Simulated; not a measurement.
A 5-atom cell of CaMg2As2 started from a crystallographic database, relaxed with r2SCAN in a plane-wave code: it is trigonal, P-3m1 (No. 164); a = 4.347 Å, c = 7.116 Å in the conventional setting, 23.29 Å³ an atom. Ca has 6 As at 3.08 Å; Mg has 4 As at 2.64–2.73 Å; As has 4 Mg at 2.64–2.73 Å and 3 Ca at 3.08 Å. The primitive cell holds 5 atoms in 116.46 Å³. Calculated for a static, non-magnetic cell.

Computed values: PBE gives a gap of 1.26 eV and PBE0 (25 % exact exchange) 2.56 eV; one over PBE's mean ε∞ is 0.112. HSE06 (6×6×2) gives a least gap of 1.91 eV and a least direct gap of 2.42 eV.

Question: What is the density?

Answer: The cell holds 1 Ca, 2 Mg, 2 As: M = 1×40.078 + 2×24.305 + 2×74.922 = 238.53 u in V = 116.46 Å³. ρ = 1.66054 × M/V = 1.66054 × 238.53/116.46 = 3.401 g/cm³, for the static r2SCAN lattice.

Question: Taking the gap as linear in the share of unscreened exchange, estimate the gap of the hybrid whose share is 1/ε∞.

Answer: The slope is (2.56 − 1.26)/0.25 = 5.20 eV per unit share, so E_g ≈ 1.26 + 5.20 × 0.112 = 1.84 eV. The run with that share gives 1.83 eV (6×6×2 mesh), -0.01 eV from the straight line.

Question: At what wavelength does absorption set in by HSE06, excitons left aside?

Answer: λ = 1239.84 eV nm/E: 649 nm for the least gap, where it needs phonons and is weak, and 512 nm for direct transitions. The direct edge lies in the visible range.

Spin-orbit coupling is left out.

The meshes of the hybrids are coarse, so their gaps aren't converged to the digits shown.

Run times: 8 timed runs behind this (inputs of 5 atoms) took 8.1 s to 3.5 min of wall time each (median 33 s), on 2 threads of AMD EPYC 7R13 (Zen 3), plus one NVIDIA H100 GPU for 3 of the runs. For example: PBE band structure, 11 s on 2 threads; HSE06 single point, 38 s on one NVIDIA H100 GPU, with 2 threads. Each time covers all that its run computed. The hosts were shared, and the program was a development build.
